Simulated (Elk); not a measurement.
# GdRh (Pm-3m): Fourier components of the computed spin density

```
CELL_PARAMETERS angstrom
3.43500 0.00000 0.00000
0.00000 3.43500 0.00000
0.00000 0.00000 3.43500
ATOMIC_POSITIONS crystal
Gd 0.00000 0.00000 0.00000
Rh 0.50000 0.50000 0.50000
```

The geometry is a structure as deposited in COD, held fixed and not relaxed.

Functional, mesh and filling: LDA, 7×7×7 k mesh, Fermi–Dirac smearing of 0.03 eV. Elk is version 11.2.3 with local patches, all-electron APW+lo. Site moments are integrated in spheres about the atoms. Seed fields start moments on Gd1↑.

Site moments (μB): Gd1 6.95, Rh2 -0.01. Cell moment 7.05 μB.

F_M is the Fourier component of the spin density over the cell (no orbital part, no thermal factor), F_c that of the electron density; indices refer to the reciprocal vectors of the cell shown.

```csv
h k l,equivalent reflections,sin θ/λ (1/Å),size of F_M (μB/cell),size of F_c (e/cell)
0 0 0,1,0.000,7.048,109.00
0 1 0,6,0.146,6.042,17.05
0 -1 1,12,0.206,5.220,87.66
1 -1 -1,8,0.252,4.611,16.12
-2 0 0,6,0.291,4.080,77.40
-1 0 -2,24,0.325,3.644,14.94
-2 1 1,24,0.357,3.258,70.67
-2 2 0,12,0.412,2.636,65.58
-2 -1 2,24,0.437,2.380,13.14
3 0 0,6,0.437,2.372,13.22
-3 0 -1,24,0.460,2.149,61.54
-3 -1 1,24,0.483,1.949,12.47
2 2 2,8,0.504,1.777,58.43
0 -2 -3,24,0.525,1.612,11.81
-2 3 1,48,0.545,1.470,55.70
0 0 4,6,0.582,1.214,53.30
0 4 -1,24,0.600,1.109,10.73
3 2 2,24,0.600,1.117,10.65
```

Problem. One atom carries nearly all of the moment. What form factor |F_M|/|F_M(000)| does (0 -1 1) give?

Solution. 0.74 at sin θ/λ = 0.206 1/Å.

Elk makes no search for lower states. Without U a semilocal functional puts the f levels too near the Fermi level, which can change moments and the order of magnetic states; site and cell moments are spin moments. Spin–orbit coupling is left out although heavy atoms are present. With open f shells a run can end in a state that isn't the lowest. None of this fixes the real material's magnetic order: only patterns that fit the cell were computed, at zero temperature, with a functional that can overstate moments.

Run time: the Elk run behind this (2 atoms in its input) needed 23 s (wall time) on 2 threads of Arm Neoverse V2. Command: `OMP_NUM_THREADS=2 elk`. The host was shared, so the time is rough.
